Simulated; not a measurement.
Mg3Si: the effect of functional

The system is Mg3Si.

```
Si Mg
1.0
     3.08499    0.00000    0.00000
     0.00000    4.86849    0.00000
     0.00000    0.00000    5.12611
Si Mg
1 3
Direct
  0.50000 0.00000 0.16437
  0.50000 0.50000 0.84138
  0.00000 0.50000 0.32648
  0.00000 0.00000 0.66778
```

The cell comes from a database or a generator and needn't be the stable form of this composition.

The cell isn't the ideal one: volume scaled by 0.96.

Alike in all runs:

| Property | Result |
| --- | --- |
| Program | unnamed code |
| Task | single point |
| Potentials or basis | built-in PAW |
| k mesh | 9 × 6 × 5 |
| Occupations | fermi-dirac, width 0.05 eV |
| Spin | no spin polarisation |

```tsv
functional	cutoff	pressure (GPa)	largest force (eV/Å)
LDA	420 eV (not typed: the program's choice for these potentials)	?	?
r2SCAN	500 eV (not typed: the program's choice for these potentials)	1.1	0.04
PBE	420 eV (not typed: the program's choice for these potentials)	1.9	0.03
```

Problem. What does the run with functional LDA give?

Solution. Pressure -1.0 GPa; largest force 0.03 eV/Å.

Caveats: the PAW data sets come from PBE, with cores solved anew for the run's functional, which leaves a small shift of forces and pressure (some runs).

Wall-clock times with 4 atoms in the input: LDA single point, 3.9 s; PBE single point, 5.4 s; r2SCAN single point, 9 s. They ran on 2 threads of Arm Neoverse V2. The times give a sense of scale, and aren't a controlled comparison. The hosts were shared, so the times are rough. The program was a development build.
